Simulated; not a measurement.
BaFeO3:

```
Ba Fe O
1.0
     4.02000    0.00000    0.00000
     0.00000    4.02000    0.00000
     0.00000    0.00000    4.02000
Ba Fe O
1 1 3
Direct
  0.00000 0.00000 0.00000
  0.50000 0.50000 0.50000
  0.50000 0.00000 0.50000
  0.00000 0.50000 0.50000
  0.50000 0.50000 0.00000
```

```yaml
Program: an electronic-structure code
Task: single point
Functional: PBEsol
Potentials_or_basis: all-electron LAPW, scalar-relativistic
Cutoff: 406 eV (chosen from the basis error)
Basis_error_allowed: 0.001 eV/atom
k_mesh: 7 × 7 × 7
Occupations: fermi-dirac, width 0.05 eV
Spin: collinear spin, ferromagnetic start
Starting_moments: "[0.0, 3.0, 0.0, 0.0, 0.0] μB"
```

On this cell: pressure -12.3 GPa; largest force zero by symmetry; net moment 3.86 μB per cell; site moments Ba +0.01; Fe +3.15; O +0.18 μB; band gap on the k mesh none (metal or under the smearing width).

The same run follows on a disturbed copy (atoms moved at random, drawn with an rms of 0.05 Å):

```
Ba Fe O
1.0
     4.02000    0.00000    0.00000
     0.00000    4.02000    0.00000
     0.00000    0.00000    4.02000
Ba Fe O
1 1 3
Cartesian
  -0.0075 0.0650 -0.0372
  2.0121 2.0223 2.0429
  2.0724 -0.0250 2.0722
  -0.0039 1.9864 2.0105
  2.0303 2.0578 -0.0533
```

**Question.** What does the disturbed cell give?

**Answer.** The energy (extrapolated to zero smearing) moves by +9.1 meV/atom; pressure -11.5 GPa; largest force 0.581 eV/Å; net moment 3.86 μB per cell; site moments Ba +0.01; Fe +3.12; O +0.18, +0.19 μB; band gap on the k mesh none (metal or under the smearing width).

Forces in eV/Å, atoms in the order of the input:
```
Ba   0.101 -0.282  0.234
Fe   0.141  0.290  0.248
O   -0.340  0.140 -0.449
O    0.236  0.095 -0.158
O   -0.138 -0.243  0.125
```

Stress tensor (GPa, compression positive):
```
-11.90  -0.06   0.07
 -0.06 -11.63  -0.38
  0.07  -0.38 -10.94
```

Caveats: a cell with one magnetic atom can't hold antiferromagnetic order, which such compounds often take; semilocal functionals often make such compounds metallic where correlation or magnetic order opens a gap, which also shifts bond lengths.

Of two timed runs behind this (PBEsol single point; inputs of 5 atoms), the shorter took 23 s of wall time and the longer 5.4 min, on 4 threads of Arm Neoverse V1. Launch command: `dft run input.yaml --threads 4 --pin off --max-ram 14336MiB --backend cpu --events-out ev --progress --plain --runs-dir out`. The hosts were shared with other jobs. The program was a development build.
